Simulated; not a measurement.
## Zr on a Ti site in TiO2, calculated

Level of theory: PBE, no spin polarisation, scalar-relativistic; plane waves to 420 eV (PAW set soft_2), k-mesh 2×2×2 shifted by half a step.

The relaxed host crystal (Kohn–Sham gap 2.12 eV):

```xyz
6
Lattice="-1.8996 1.8996 4.8489 1.8996 -1.8996 4.8489 1.8996 1.8996 -4.8489" Properties=species:S:1:pos:R:3 pbc="T T T"
Ti    0.0000    0.0000    0.0000
Ti    0.0000    1.8996    2.4244
O     0.0000    1.8996    4.4268
O     0.0000    0.0000    2.0024
O     0.0000    1.8996    0.4220
O     0.0000    0.0000    7.6953
```

Supercell of 30 atoms, rows of the matrix [[-1,0,-2],[0,-2,-1],[-1,1,1]] times the cell vectors; Zr on a Ti site at (0.000, 0.000, 0.000) in fractions of the cell above. Atoms are relaxed at the host's cell.

Distances from the Zr atom (Å), by shell of the perfect crystal:

| shell | perfect crystal | relaxed, charge 0 |
| --- | --- | --- |
| 6 O | 1.96 (1.95 to 2.00) | 2.06 (2.03 to 2.12) |

```csv
charge,gap of the cell on the mesh (eV),carriers
0,2.42,none in the bands
```

On this mesh the host's own supercell has a gap of 2.32 eV.

Formation energy of the neutral defect: -0.70 eV, taking atoms from and to the elements' standard states (no corrections for gases), so it belongs to those chemical potentials alone.

A negative value doesn't mean that the atoms enter by themselves: with the elements as reservoirs, compounds of them would form first.

Caveats: semilocal functionals make gaps too small, which shifts levels too; small supercell, so energies and levels can be off by tenths of an eV; the atoms kept the symmetry of the start, so a distorted state could lie lower.

Time and hardware: 4 of the runs behind this (inputs of 6 to 30 atoms) took 2.2 to 27 s of wall time each, on 8 threads of Arm Neoverse V2. Among them: PBE single point (30 atoms), 2.2 s; PBE cell relaxation (6 atoms), 9.9 s; PBE relaxation (30 atoms), 27 s. Launch command: `dft run input.yaml --threads 8 --pin off --max-ram 16384MiB --backend cpu --events-out ev --progress --plain --runs-dir out`. The times give a sense of scale, and aren't a controlled comparison. The machines were shared, and the program was a development build.
